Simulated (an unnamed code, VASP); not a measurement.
## Two plane-wave programs on LiBr

The input INCAR:

```
SYSTEM = LiBr
ALGO = Normal
EDIFF = 1E-7
ENCUT = 520
GGA = PE
ISIF = 2
ISMEAR = -1
LASPH = .True.
LCHARG = .False.
LREAL = .False.
LWAVE = .False.
NBANDS = 18
NELM = 60
PREC = Accurate
SIGMA = 0.05
```

KPOINTS

```
k-points
0
Gamma
  8 8 4
  0 0 0
```

File POSCAR:

```
LiBr
1.0
    4.1943492124      0.0000000000      0.0000000000
   -2.0971746062      3.6324129703      0.0000000000
    0.0000000000      0.0000000000      6.7813712156
Br Li
2 2
Direct
    0.3333333333      0.6666666667      0.9981227600
    0.6666666667      0.3333333333      0.4981227600
    0.3333333333      0.6666666667      0.3768752400
    0.6666666667      0.3333333333      0.8768752400
```

input.yaml

```yaml
crystal:
  lattice:
    - [4.1943492124, 0.0, 0.0]
    - [-2.0971746062, 3.6324129703, 0.0]
    - [0.0, 0.0, 6.7813712156]
  atoms:
    - { symbol: Br, position: [0.3333333333, 0.6666666667, 0.99812276] }
    - { symbol: Br, position: [0.6666666667, 0.3333333333, 0.49812276] }
    - { symbol: Li, position: [0.3333333333, 0.6666666667, 0.37687524] }
    - { symbol: Li, position: [0.6666666667, 0.3333333333, 0.87687524] }
hamiltonian:
  xc: pbe
  pseudopotentials: { kind: paw }
kpoints:
  mp_grid: { grid: [8, 8, 4] }
scf:
  occupations: { method: fermi_dirac, width: 0.05 }
output:
  forces: true
  stress: true
  eigenvalues: true
  write_density: true
  write_potential: true
  elf: true
  volumetric_format: npy
```

Change from the starting cell: volume scaled by 1.04.

Alike in both runs: task single point; functional PBE; k mesh 8 × 8 × 4; occupations fermi-dirac, width 0.05 eV; no spin polarisation.

|  | VASP | unnamed code |
| --- | --- | --- |
| version | VASP 6.6.1 | unnamed code |
| potentials or method | VASP PAW PBE potentials, release 64 (Br, Li_sv) | unnamed-code PAW |
| plane-wave cutoff (eV) | 520 | 420 |
| valence electrons in the cell | 20 | 20 |

```tsv
	VASP	unnamed code	unnamed code less VASP
gap on the k mesh at the Fermi level (eV)	4.91	4.91	-0.005
least direct gap on the mesh (eV)	4.91	4.91	-0.005
```

 A k mesh can miss the band edges.

How long it took:

- unnamed code: 2.3 s of wall time on 2 threads of an Arm Neoverse V2, started by `dft run input.yaml --threads 2 --pin off --max-ram 5120MiB --backend cpu --events-out ev --progress --plain --runs-dir out`.

Each run was timed once on a host shared with other jobs, which can slow it. A time includes anything else that the run computed. The unnamed code was a development build. These times show the scale of the cost.
